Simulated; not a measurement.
# Relaxation of YRh₂

All numbers below come from DFT r2SCAN, scalar-relativistic, plane waves, PAW. Run with 500 eV cutoff, 8×8×8 k-mesh, Gaussian smearing of 0.10 eV, no spin polarisation.

What was changed: biaxial strain in the a-b plane, c and atoms relaxed: +4.0 %.

Command:

```bash
dft run input.yaml --threads 1 --pin off --max-ram 2560MiB --backend cpu --events-out ev --progress --plain --runs-dir out
```

Input:

```yaml
crystal:
  lattice:
    - [0.0, 3.8990907984, 3.8990907984]
    - [3.8990907984, 0.0, 3.8990907984]
    - [3.739128099, 3.739128099, 0.1599626994]
  atoms:
    - { symbol: "Y", position: [0.49830848, 0.49830848, 0.5050745601] }
    - { symbol: "Y", position: [0.75169152, 0.75169152, 0.7449254399] }
    - { symbol: Rh, position: [0.125, 0.125, 0.125] }
    - { symbol: Rh, position: [0.625, 0.125, 0.125] }
    - { symbol: Rh, position: [0.125, 0.125, 0.625] }
    - { symbol: Rh, position: [0.125, 0.625, 0.125] }
basis:
  ecutwfc: 500
kpoints:
  mp_grid: { grid: [8, 8, 8] }
hamiltonian:
  xc: r2scan
scf:
  occupations: { method: gaussian, width: 0.1 }
output:
  forces: true
  stress: true
  eigenvalues: true
relax:
  adjacent_minimum: "off"
  f_tol: 0.008
  max_steps: 40
  cell: { stress_tol: 0.015, fix: [a, b, gamma] }
```

F is the free energy. Steps run on the plane waves of an earlier cell, but the last one, and at times one on the way, on a freshly chosen basis, so a repeated geometry can differ a little in energy. The held parts of the cell keep their stress, so P needn't end at zero.

Steps:

```tsv
step	F − F(1) (eV)	largest force component (eV/Å)	V (Å³/atom)	P (GPa)
1	0.0000	0.107	18.543	-7.48
2	-0.0035	0.107	18.394	-6.07
3	-0.0072	0.018	18.391	-6.19
4	-0.0075	0.000	18.437	-6.55
5	-0.0076	0.000	18.425	-6.44
6	-0.0074	0.000	18.425	-6.44
```

Relaxed structure:

```xyz
6
Lattice="0.0000 3.8991 3.8991 3.8991 0.0000 3.8991 3.7235 3.7235 0.1756" Properties=species:S:1:pos:R:3 pbc="T T T"
Y     3.8369    3.8369    3.9613
Y     5.6914    5.6914    6.0059
Rh    0.9528    0.9528    0.9967
Rh    0.9528    2.9024    2.9463
Rh    2.8146    2.8146    1.0845
Rh    2.9024    0.9528    2.9463
```

The structure is trigonal, space group R-3m (No. 166). Conventional cell: a = 5.514 Å, b = 5.514 Å, c = 12.595 Å, α = 90.00°, β = 90.00°, γ = 120.00°. Around Y (site symmetry 3m) lie 12 Rh at 3.03 to 3.22 Å and 4 Y at 3.24 to 3.33 Å. Around Rh (site symmetry 2/m) lie 6 Rh at 2.63 to 2.76 Å. Around Rh (site symmetry -3m) lie 6 Rh at 2.63 Å.

The run converged. The run took 4.3 min on 1 thread of Arm Neoverse V2, with other jobs on the host, peak memory 0.96 GiB.